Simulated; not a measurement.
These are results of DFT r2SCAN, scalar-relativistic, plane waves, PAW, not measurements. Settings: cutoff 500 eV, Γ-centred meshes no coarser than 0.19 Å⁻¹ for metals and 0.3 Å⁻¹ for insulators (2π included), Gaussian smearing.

Temperature and zero-point effects are left out. Larger cells and other orderings weren't all tried, so the list isn't exhaustive. The k mesh leaves about 4 meV/atom of noise in metals. No run is spin-polarised.

(1) Which is lower for Ti3Ga, the Cu3Au (L1_2) or the Ni3Sn (D0_19) structure, and by how much?

(2) Which is lower for Ti3Ga, the TiAl3 (D0_22) or the Ni3Sn (D0_19) structure, and by how much?

(3) Which is lower for Ti3Ga, the BiF3 (D0_3) or the TiAl3 (D0_22) structure, and by how much?

## Answers

(1) The Ni3Sn (D0_19) structure, by 15 meV/atom. It takes 16.2 Å³/atom against 16.1.

(2) The Ni3Sn (D0_19) structure, by 12 meV/atom. It takes 16.2 Å³/atom against 16.2.

(3) The TiAl3 (D0_22) structure, by 159 meV/atom. It takes 16.2 Å³/atom against 16.1.

Cost: 6 of the runs behind this (r2SCAN cell relaxation; inputs of 3 to 8 atoms) took 29 s to 7.7 min of wall time each (median 71 s), on 1 to 4 threads of various AMD EPYC, Arm Neoverse and Intel Xeon processors (where recorded). Some hosts were shared with other jobs. The program was a development build.
